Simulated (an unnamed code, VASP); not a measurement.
## TiSi in VASP and in the unnamed code

```
Ti Si
1.0
     3.87346    0.00000    0.00000
     0.00000    1.84213    2.18144
     0.00000   -1.84213    2.18144
Ti Si
1 1
Direct
  0.00000 0.04484 0.04484
  0.50000 0.55666 0.55666
```

Change from the starting cell: volume scaled by 1.06.

Alike in both runs: task single point; functional PBE; k mesh 7 × 10 × 10; occupations fermi-dirac, width 0.05 eV; no spin polarisation.

|  | VASP | unnamed code |
| --- | --- | --- |
| version | VASP 6.6.1 | unnamed code |
| potentials or method | VASP PAW PBE potentials, release 64 (Ti_sv, Si) | unnamed-code PAW |
| plane-wave cutoff (eV) | 520 | 420 |
| valence electrons in the cell | 16 | 16 |

VASP gave:

| Item | Value |
| --- | --- |
| gap on the k mesh at the Fermi level (eV) | none |
| pressure (GPa) | -7.2 |
| largest component of the traceless stress (GPa) | 0.33 |
| rms of the force components (eV/Å) | 0.015 |

Problem. Which values does the unnamed code return?

Solution. gap on the k mesh at the Fermi level (eV): none; pressure (GPa): -7.2; largest component of the traceless stress (GPa): 0.34; rms of the force components (eV/Å): 0.015.

Atom by atom the forces differ by 0.000 eV/Å (rms over components). A gap of «none» marks a metal or a gap that the smearing closes.

Run times:

|  | VASP | unnamed code |
| --- | --- | --- |
| wall time | not given | 1.8 s |
| run on | 1 core | 2 threads |
| processor | Intel Xeon 6975P-C (Granite Rapids) | Arm Neoverse V2 |
| launch command | `mpirun -np 1 vasp_std > vasp.out` | `dft run input.yaml --threads 2 --pin off --max-ram 5120MiB --backend cpu --events-out ev --progress --plain --runs-dir out` |

Each time is that of a single run on a shared host, so it is rough. A run may also have computed things that aren't shown. The unnamed code was a development build.
